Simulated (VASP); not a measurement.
Crystal: CaF2.

```
CELL_PARAMETERS angstrom
3.74957 0.00000 0.00000
0.00000 3.74957 0.00000
0.00000 0.00000 3.02289
ATOMIC_POSITIONS crystal
Ca 0.00000 0.00000 0.50000
F 0.50000 0.00000 0.00000
F 0.00000 0.50000 0.00000
```

The cell comes from a database or a generator and needn't be the stable form of this composition.

Base run:

* Program: VASP 6.6.1
* Functional: PBE0(alpha)
* Potentials or basis: VASP PAW PBE potentials, release 64 (Ca_sv, F)
* Cutoff: 520 eV
* k mesh: 4 × 4 × 5
* Occupations: fermi-dirac, width 0.05 eV
* Spin: no spin polarisation

Its results: band gap on the k mesh 10.15 eV, indirect (least direct gap 10.71 eV); pressure -3.0 GPa.

Task: After a change of settings the same cell gave: band gap on the k mesh 5.77 eV, indirect (least direct gap 6.35 eV); pressure -0.4 GPa. Which change was it?
A. share of exact exchange from 0.4 to 0.2
B. share of exact exchange from 0.4 to 0.05
C. share of exact exchange from 0.4 to 0.3
D. share of exact exchange from 0.4 to 0.15

Result: B.

Caveats: the PAW data sets were made with another functional, which shifts forces and pressure a little; an odd mesh through Γ misses points on the zone boundary, where band edges often lie.

Time and hardware: 8 timed runs behind this (PBE0(alpha) single point; inputs of 3 atoms) took 3.9 to 5.7 min of wall time each (median 5.2 min), on one MPI rank of Intel Xeon 6975P-C (Granite Rapids). Launch command: `mpirun -np 1 vasp_std > vasp.out`. The hosts were shared with other jobs, which can slow a run.
